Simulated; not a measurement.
The system is Ta2O5.

```
Ta O
1.0
     3.67700    0.00000    0.00000
     0.00000    3.89700    0.00000
     0.00000    0.00000    6.21700
Ta O
2 5
Cartesian
  0.0000 0.0000 0.0000
  1.8385 0.0000 3.1085
  0.0000 1.9485 0.0000
  1.8385 0.0000 0.0000
  1.8385 1.9485 3.1085
  0.0000 0.0000 4.2338
  0.0000 0.0000 1.9832
```

Base run:

| Quantity | Value |
| --- | --- |
| Program | unnamed code |
| Functional | PBEsol |
| Potentials or basis | built-in PAW |
| Cutoff | 420 eV (not typed: the program's choice for these potentials) |
| k mesh | 7 × 7 × 5 |
| Occupations | fermi-dirac, width 0.05 eV |
| Spin | no spin polarisation |

Its results: band gap on the k mesh 0.33 eV, indirect (least direct gap 0.50 eV); pressure 2.6 GPa; largest force 0.829 eV/Å.

Task: The run is repeated on the same cell with these changes: functional from PBEsol to r2SCAN; cutoff from 420 eV (not typed: the program's choice for these potentials) to 500 eV (not typed: the program's choice for these potentials). What comes out?

Result: Band gap on the k mesh 0.61 eV, indirect (least direct gap 0.84 eV); pressure 2.9 GPa; largest force 0.784 eV/Å.

r2SCAN gives the wider gap, since meta-GGAs in the generalised Kohn-Sham scheme recover part of the derivative discontinuity.

Caveats: the k mesh misses the band edges, so the gap on the mesh is wider than the one along the path; spin-orbit coupling is left out, which moves the levels of the heavy elements; the PAW data sets come from PBE, with cores solved anew for the run's functional, which leaves a small shift of forces and pressure.

Wall-clock times with 7 atoms in the input: PBEsol band structure, 7.8 s on 4 threads of Arm Neoverse V1; r2SCAN band structure, 15 s on 4 threads of Arm Neoverse V2. Launch command: `dft run input.yaml --threads 4 --pin off --max-ram 11264MiB --backend cpu --events-out ev --progress --plain --runs-dir out`. This isn't a like-for-like benchmark. The hosts were shared, so the times are rough. The program was a development build.
